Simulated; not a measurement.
## Lattice dynamics at Γ of CsPbF3 (Pm-3m)

Perturbation theory with PBEsol on the PBEsol cell, ground state and force constants on a 4×4×4 mesh. Calculated for a static, non-magnetic cell.

It is cubic, Pm-3m (No. 221); conventional cell a = 4.815 Å, 22.32 Å³ an atom. Around Cs lie 12 F at 3.40 Å; around Pb lie 6 F at 2.41 Å; around F lie 2 Pb at 2.41 Å and 4 Cs at 3.40 Å.

```
Cs Pb F
1.0
     4.81485    0.00000    0.00000
     0.00000    4.81485    0.00000
     0.00000    0.00000    4.81485
Cs Pb F
1 1 3
Direct
  0.50000 0.50000 0.50000
  0.00000 0.00000 0.00000
  0.50000 0.00000 0.00000
  0.00000 0.50000 0.00000
  0.00000 0.00000 0.50000
```

Optical modes without the longitudinal term (negative means imaginary):
```json
{"ω (cm⁻¹)": "-57", "degeneracy": "3", "IR intensity, summed over the level ((D/Å)²/amu)": "0.44"}
{"ω (cm⁻¹)": "15", "degeneracy": "3", "IR intensity, summed over the level ((D/Å)²/amu)": "0.00"}
{"ω (cm⁻¹)": "52", "degeneracy": "3", "IR intensity, summed over the level ((D/Å)²/amu)": "1.47"}
{"ω (cm⁻¹)": "168", "degeneracy": "3", "IR intensity, summed over the level ((D/Å)²/amu)": "43.12"}
```

One optical level at Γ is imaginary (57i cm⁻¹, printed negative). The program warns that the force constants, and all that is formed from them, aren't settled on this k mesh, so whether the cell is unstable needs a finer one. Of the real levels 2 are infrared active, the strongest at 168 cm⁻¹.

The electronic dielectric tensor ε∞ is 3.08 in all directions. Born charges, averaged over directions: Cs +1.32, Pb +3.29, F -1.54 e.

For comparison, on the r2SCAN cell the mean ε∞ is 2.84 with r2SCAN (ground state on 4×4×4; least gap 3.19 eV), 2.99 with PBE (ground state on 4×4×4; least gap 2.79 eV).

Spin-orbit coupling is left out; in compounds of Pb, Bi, Tl or Hg it can lower a gap by up to about 1 eV, split its edges or invert the bands.

Cost: 8 timed runs behind this took 3.4 to 52 s of wall time each (median 13 s), on 2 threads of AMD EPYC 7R13 (Zen 3). Of these: PBE band structure (5 atoms), 3.4 s; r2SCAN single point (5 atoms), 4.5 s; PBEsol relaxation (5 atoms), 11 s; PBE relaxation (5 atoms), 12 s; r2SCAN relaxation (5 atoms), 13 s; PBEsol phonon run, 50 s. Launch command: `dft run input.yaml --threads 2 --pin off --max-ram 29491MiB --backend cpu --events-out ev --progress --plain --runs-dir out`. This isn't a like-for-like benchmark. The hosts were shared with other jobs. The program was a development build.
